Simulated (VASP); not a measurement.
Here is a VASP 6.6.1 calculation.

INCAR

```
SYSTEM = H11Cl4O4
  PREC = Accurate
  ENCUT = 520
  EDIFF = 1E-7
  ISMEAR = -1
  SIGMA = 0.05
  LREAL = Auto
  LASPH = .True.
  NELM = 100
  ALGO = Fast
  ISIF = 2
  LWAVE = .False.
  LCHARG = .False.
  GGA = PE
  NELECT = 64.0
  NBANDS = 46
```

File KPOINTS:

```
regular mesh
0
Gamma
  2 2 2
  0 0 0
```

POSCAR

```
H11Cl4O4
1.0
   -4.7818700000     -2.7608140000      3.4831940000
    4.7818700000     -2.7608140000      3.4831940000
    0.0000000000      5.5216280000      3.4831940000
H Cl O
11 4 4
Direct
    0.2976578790      0.4276488658      0.4177820410
    0.5361732822      0.3724925464      0.4884713966
    0.4831574517      0.4760681749      0.1741594217
    0.8823369723      1.0115960279      0.5028040176
    0.9984237249      0.8265871840      0.5080776299
    1.0108648990      0.9514111707      0.3123316611
    0.9545591733      0.5836164250      0.9995814144
    0.8265167449      0.3496321788      0.9763295200
    0.2252217838      0.9144500565      0.9261619892
    0.3954851743      0.7781179100      0.9125569172
    0.4801416784      0.9647638032      0.7802074464
    0.0079584156     -0.0506379076      0.0238462028
    0.4559975731      0.4728529038     -0.0448629643
    0.5791381710      0.0490108358      0.5118965950
   -0.0059264590      0.5818770572      0.5708991035
    0.4498347281      0.4487054627      0.3770993515
    1.0167213647      0.9815050163      0.4675851701
    0.9663691231      0.4324775702      1.0539021344
    0.4015773676      0.9323529847      0.8982737684
```

Potentials or basis: VASP PAW PBE potentials, release 64 (H, Cl, O).

Command:

```console
$ cat potpaw_PBE.64/H/POTCAR potpaw_PBE.64/Cl/POTCAR potpaw_PBE.64/O/POTCAR > POTCAR
$ mpirun -np 1 vasp_std > vasp.out
```

Task: Estimate the largest force.

Result: 4.366 eV/Å.

Task: Estimate the band gap on the k mesh.

Result: 4.05 eV, direct.

Forces in eV/Å, atoms in the order of the input:
```
H   -1.065 -1.748  0.979
H    1.293 -1.576 -1.341
H    0.007  0.645 -0.274
H    2.968  0.784 -0.517
H   -1.436  0.630  0.102
H    0.368 -0.638  0.195
H   -2.283  2.001 -0.990
H   -0.858 -0.787  3.735
H    1.261 -0.863  0.773
H   -0.816 -0.784  0.756
H    0.299 -1.490 -0.654
Cl  -0.228 -0.057 -0.528
Cl   0.013 -0.369  0.100
Cl  -0.166  0.328  0.242
Cl  -0.444  0.223 -0.201
O    0.199  2.900  0.414
O   -1.654 -0.997  0.634
O    3.201 -1.213 -2.711
O   -0.659  3.012 -0.714
```

Caveat: the k mesh is coarse (spacing up to 0.48 Å⁻¹), so the values aren't converged; the cell carries a net charge on a neutralising background, which shifts energy and pressure; the cell is charged against a uniform background, so pressure and absolute levels hang on convention. PBE gaps usually lie below the measured ones, often by a third to a half.

Run time: the PBE single point behind this (19 atoms in its input) took 2.1 min on one MPI rank of Intel Xeon Platinum 8559C (Emerald Rapids). The host was shared with other jobs, which can slow a run.
